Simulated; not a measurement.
SrCd: pressure against volume

SrCd, Pm-3m, a = 4.044 Å. The structure is a COD entry; whether it is the stable form wasn't checked. The program: r2SCAN, PAW, 500 eV, Γ-centred 10×10×10 mesh on 2 atoms, Gaussian smearing 0.10 eV; no spin polarisation. Symmetry fixes shape and atoms, so the cell is only scaled; pressure is positive in compression.

```tsv
V (Å³/atom)	P (GPa)
29.102	?
30.094	3.06
31.086	1.89
32.078	0.88
33.070	0.02
34.062	-0.73
35.054	-1.38
36.377	-2.10
```

Take V0 = 33.070 Å³/atom, count pressures from its P0 = 0.02 GPa, fit the third-order Birch–Murnaghan form to the other rows, and predict the missing pressure.

With the Eulerian strain f = ½[(V0/V)^(2/3) − 1] and y = (P − P0)/[3f(1 + 2f)^(5/2)], the form is the line y = B0 + 1.5 B0 (B0′ − 4) f. Rows (f, y): 0.03244, 26.69; 0.02105, 26.71; 0.01026, 26.56; -0.00976, 26.91; -0.01905, 27.00; -0.03078, 26.91. Means f = 0.0006933, y = 26.797; Σ(Δf)² = 0.003003, ΣΔfΔy = -0.01618; the slope is their ratio. y = 26.80 − 5.387 f GPa, so B0 = 26.8 GPa and B0′ = 4 + 2 × (-5.387)/(3 × 26.80) = 3.87. At V = 29.102, f = 0.04447, y = 26.560 and P = 4.40 GPa. The run gave 4.43 GPa, so the fit is 0.03 GPa too low, a small miss on the scale of the series.

Wall time of the runs with 2 atoms in the input, where recorded: r2SCAN single point (7 runs), 7.2 to 9.6 s each on one thread of Arm Neoverse V2; r2SCAN cell relaxation, 39 s on one thread of Arm Neoverse V1. This isn't a like-for-like benchmark. The hosts were shared, so the times are rough. The program was a development build.
